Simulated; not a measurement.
Density of states of BeI2 (Ibam, a = 5.958 Å, b = 11.231 Å, c = 5.961 Å, α = 90.00°, β = 90.00°, γ = 90.00°), in states per eV and primitive cell, averaged over bins of 0.4 eV. All numbers below come from DFT PBE+D3(BJ), scalar-relativistic, plane waves, PAW.

Settings: cutoff 420 eV, Γ-centred mesh 6×6×6 on the computed 6-atom cell, Gaussian smearing of 0.02 eV; no spin polarisation.

The cell is relaxed at this level. The states (both spins) are summed by tetrahedra on a 9×9×9 mesh at the self-consistent density. Energies are bin centres; the table starts no lower than −8 eV and ends at 6 eV, or lower where the solved bands end.

The gap is 3.78 eV at this level, with the zero inside it.

| E − E_F (eV) | total | I 5p | Be 2s | I 5s |
| --- | --- | --- | --- | --- |
| -5.95 | 7.22 | 5.29 | 1.35 | 0.47 |
| -5.55 | 2.78 | 1.96 | 0.64 | 0.14 |
| -5.15 | 2.47 | 2.25 | 0.05 | 0.02 |
| -4.75 | 4.79 | 4.40 | 0.07 | 0.03 |
| -4.35 | 4.84 | 4.45 | 0.06 | 0.02 |
| -3.95 | 5.41 | 5.06 | 0.04 | 0.02 |
| -3.55 | 6.98 | 6.62 | 0.03 | 0.03 |
| -3.15 | 6.01 | 5.72 | 0.03 | 0.03 |
| -2.75 | 6.80 | 6.59 | 0.03 | 0.02 |
| -2.35 | 8.04 | 7.91 | 0.01 | 0.01 |
| -1.95 | 4.65 | 4.61 | 0.00 | 0.00 |
| -1.55 | 0.00 | 0.00 | 0.00 | 0.00 |
| -1.15 | 0.00 | 0.00 | 0.00 | 0.00 |
| -0.75 | 0.00 | 0.00 | 0.00 | 0.00 |
| -0.35 | 0.00 | 0.00 | 0.00 | 0.00 |
| 0.05 | 0.00 | 0.00 | 0.00 | 0.00 |
| 0.45 | 0.00 | 0.00 | 0.00 | 0.00 |
| 0.85 | 0.00 | 0.00 | 0.00 | 0.00 |
| 1.25 | 0.00 | 0.00 | 0.00 | 0.00 |
| 1.65 | 0.00 | 0.00 | 0.00 | 0.00 |
| 2.05 | 0.71 | 0.13 | 0.24 | 0.00 |
| 2.45 | 3.27 | 0.51 | 0.89 | 0.03 |
| 2.85 | 3.68 | 0.51 | 0.87 | 0.04 |
| 3.25 | 4.26 | 0.38 | 0.55 | 0.05 |
| 3.65 | 7.69 | 0.62 | 0.76 | 0.09 |
| 4.05 | 7.48 | 0.66 | 0.72 | 0.07 |
| 4.45 | 7.97 | 0.67 | 0.66 | 0.06 |
| 4.85 | 4.33 | 0.35 | 0.30 | 0.04 |
| 5.25 | 2.41 | 0.09 | 0.09 | 0.01 |
| 5.65 | 4.57 | 0.10 | 0.16 | 0.01 |

The columns after the total are the Löwdin projections on the occupied valence shells of the potentials. The rest of the total lies in shells that are empty in the free atom, which aren't projected, and between the atoms.

Spin-orbit coupling is left out, which matters for the bands of heavy elements.

Cost: 1 run of about 6.4 core-minutes, on Intel Xeon Processor @ 2.50GHz (Skylake/Cascade Lake) (shared hosts).